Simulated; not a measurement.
Compressing HfRh₃

Method: DFT PBEsol, scalar-relativistic, plane waves, PAW. (420 eV cutoff, 12×12×12 k-mesh, Gaussian smearing of 0.10 eV, no spin polarisation)

The relaxed crystal:

```yaml
crystal:
  lattice:
    - [3.89465, 0.00000, 0.00000]
    - [0.00000, 3.89465, 0.00000]
    - [0.00000, 0.00000, 3.89465]
  atoms:
    - { symbol: Hf, position: [0.00000, 0.00000, 0.00000] }
    - { symbol: Rh, position: [0.00000, 0.50000, 0.50000] }
    - { symbol: Rh, position: [0.50000, 0.00000, 0.50000] }
    - { symbol: Rh, position: [0.50000, 0.50000, 0.00000] }
```

Cell and atoms are relaxed at each pressure within the symmetry of the start, at zero temperature, so transitions that lower the symmetry aren't seen. The k-mesh given is that at zero pressure and may differ at others. a, b and c are the lengths of the cell vectors above.

Spin–orbit coupling is left out, which can shift energies with elements as heavy as these.

| P (GPa) | V (Å³/atom) | V/V0 | a (Å) | b (Å) | c (Å) |
| --- | --- | --- | --- | --- | --- |
| -2 | 14.90 | 1.009 | 3.906 | 3.906 | 3.906 |
| 0 | 14.77 | 1.000 | 3.895 | 3.895 | 3.895 |
| 2 | 14.66 | 0.992 | 3.885 | 3.885 | 3.885 |
| 5 | 14.48 | 0.981 | 3.869 | 3.869 | 3.869 |
| 10 | 14.23 | 0.963 | 3.847 | 3.847 | 3.847 |
| 20 | 13.78 | 0.933 | 3.806 | 3.806 | 3.806 |
| 40 | 13.07 | 0.885 | 3.739 | 3.739 | 3.739 |

(1) What bulk modulus and pressure derivative fit these points?

## Answers

(1) A third-order Birch–Murnaghan fit gives B0 = 246 GPa and B0' = 4.7.

Timing: 7 of the runs behind this (inputs of 4 atoms) took 21 to 58 s of wall time each (median 38 s), on one thread of AMD EPYC 7R32 (Zen 2) or Arm Neoverse V2. For example: PBEsol cell relaxation, 58 s. Launch command: `dft run input.yaml --threads 1 --pin off --max-ram 2560MiB --backend cpu --events-out ev --progress --plain --runs-dir out`. The hosts were shared with other jobs. The program was a development build.
